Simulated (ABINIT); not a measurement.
Crystal: TaTi.

```
Ta Ti
1.0
     1.63288   -2.29749    0.00000
     1.63288    2.29749    0.00000
     0.00000    0.00000    4.68413
Ta Ti
1 1
Direct
  0.00000 0.00000 0.00000
  0.50000 0.50000 0.50000
```

The cell comes from a database or a generator and needn't be the stable form of this composition.

```yaml
Program: ABINIT 10.8.3 (patched build)
Task: relaxation of cell and atoms
Functional: PBEsol
Potentials_or_basis: PseudoDojo NC SR PBEsol v0.4.1 standard
Cutoff: 1143 eV
k_mesh: 6 × 6 × 4
Occupations: fermi-dirac, width 0.05 eV
Spin: no spin polarisation
```

At the start: pressure -4.0 GPa; volume 17.57 Å³/atom.

How do energy, volume and symmetry change on relaxing?

Over 24 steps the energy falls by 9.7 meV/atom and the volume is 17.10 Å³/atom (-2.7 %); space group Cmmm (No. 65, to 0.05 Å).

Step by step:
| step | energy change (eV) | largest force (eV/Å) | pressure (GPa) | volume (Å³) |
| --- | --- | --- | --- | --- |
| 1 | 0.0000 | 0.0000 | -4.00 | 35.15 |
| 2 | -0.0096 | 0.0000 | -2.26 | 34.72 |
| 3 | -0.0157 | 0.0000 | 0.43 | 34.09 |
| 4 | -0.0163 | 0.0000 | 0.42 | 34.09 |
| 5 | -0.0177 | 0.0000 | 0.04 | 34.17 |
| 6 | -0.0177 | 0.0000 | -0.01 | 34.18 |
| 7 | -0.0180 | 0.0000 | -0.16 | 34.22 |
| 8 | -0.0182 | 0.0000 | -0.15 | 34.22 |
| 9 | -0.0184 | 0.0000 | -0.07 | 34.21 |
| 10 | -0.0184 | 0.0000 | -0.01 | 34.20 |
| 11 | -0.0186 | 0.0000 | 0.03 | 34.19 |
| 12 | -0.0182 | 0.0000 | -0.03 | 34.20 |
| 13 | -0.0180 | 0.0000 | 0.22 | 34.17 |
| 14 | -0.0185 | 0.0000 | -0.11 | 34.22 |
| 15 | -0.0188 | 0.0000 | -0.05 | 34.20 |
| 16 | -0.0182 | 0.0000 | 0.49 | 34.09 |
| 17 | -0.0189 | 0.0000 | -0.10 | 34.21 |
| 18 | -0.0190 | 0.0000 | -0.16 | 34.22 |
| 19 | 0.0411 | 0.0000 | 0.23 | 34.32 |
| 20 | -0.0192 | 0.0000 | -0.23 | 34.24 |
| 21 | -0.0193 | 0.0000 | -0.20 | 34.23 |
| 22 | -0.0193 | 0.0000 | -0.07 | 34.21 |
| 23 | -0.0193 | 0.0000 | -0.02 | 34.20 |
| 24 | -0.0193 | 0.0000 | 0.00 | 34.19 |

Final structure:
```
Ta Ti
1.0
     1.67836   -2.23315    0.00000
     1.67836    2.23315    0.00000
     0.00000    0.00000    4.56114
Ta Ti
1 1
Direct
  0.00000 0.00000 0.00000
  0.50000 0.50000 0.50000
```

Caveat: the k mesh is coarse (spacing up to 0.39 Å⁻¹), so the values aren't converged.

The PBEsol cell relaxation behind this (2 atoms in its input) needed 32 min on one thread of Arm Neoverse V2. Launch command: `abinit run.abi > log 2>&1`. The host was shared with other jobs, which can slow a run.
